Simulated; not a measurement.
Here is a calculation.

The input input.yaml:

```yaml
crystal:
  lattice:
    - [4.2214672133, 0.0, 0.0]
    - [-2.1107336066, 3.655897848, 0.0]
    - [0.0, 0.0, 26.0541565064]
  atoms:
    - { symbol: Se, position: [0.33333333, 0.66666666, 0.2878619386] }
    - { symbol: Mg, position: [0.66666667, 0.33333334, 0.3196833396] }
    - { symbol: Se, position: [0.66666667, 0.33333334, 0.4186801792] }
    - { symbol: Mg, position: [0.33333333, 0.66666666, 0.4505015802] }
    - { symbol: Se, position: [0.33333333, 0.66666666, 0.5494984198] }
    - { symbol: Mg, position: [0.66666667, 0.33333334, 0.5813198208] }
    - { symbol: Se, position: [0.66666667, 0.33333334, 0.6803166604] }
    - { symbol: Mg, position: [0.33333333, 0.66666666, 0.7121380614] }
hamiltonian:
  xc: pbe
  pseudopotentials: { kind: paw }
kpoints:
  mp_grid: { grid: [7, 7, 1] }
scf:
  occupations: { method: fermi_dirac, width: 0.05 }
output:
  forces: true
  eigenvalues: true
efield:
  axis: 3
  dipole_correction: true
  ramp_width: 0.04
```

Potentials or basis: built-in PAW.

Launch:

```sh
$ dft run input.yaml --threads 4 --pin off --max-ram 11264MiB --backend cpu --events-out ev --progress --plain --runs-dir out
```

Question: What does it give for the dipole across the slab?

Answer: 0.331 e·Å.

Question: Estimate the band gap on the k mesh.

Answer: None (metal or under the smearing width).

Question: What does it give for the largest force?

Answer: 0.774 eV/Å.

Question: What does it give for the work function of the lower face?

Answer: 6.76 eV.

Forces on the atoms (eV/Å):
```
Se   0.000  0.000  0.102
Mg   0.000  0.000 -0.478
Se   0.000  0.000  0.643
Mg   0.000  0.000 -0.639
Se   0.000  0.000  0.614
Mg   0.000  0.000 -0.699
Se   0.000  0.000  0.774
Mg   0.000  0.000 -0.317
```

Time and hardware: the PBE single point behind this (8 atoms in its input) needed 6.3 s of wall time on 4 threads of Arm Neoverse V1, with a peak memory of 0.83 GiB. The host was shared, and the program was a development build.
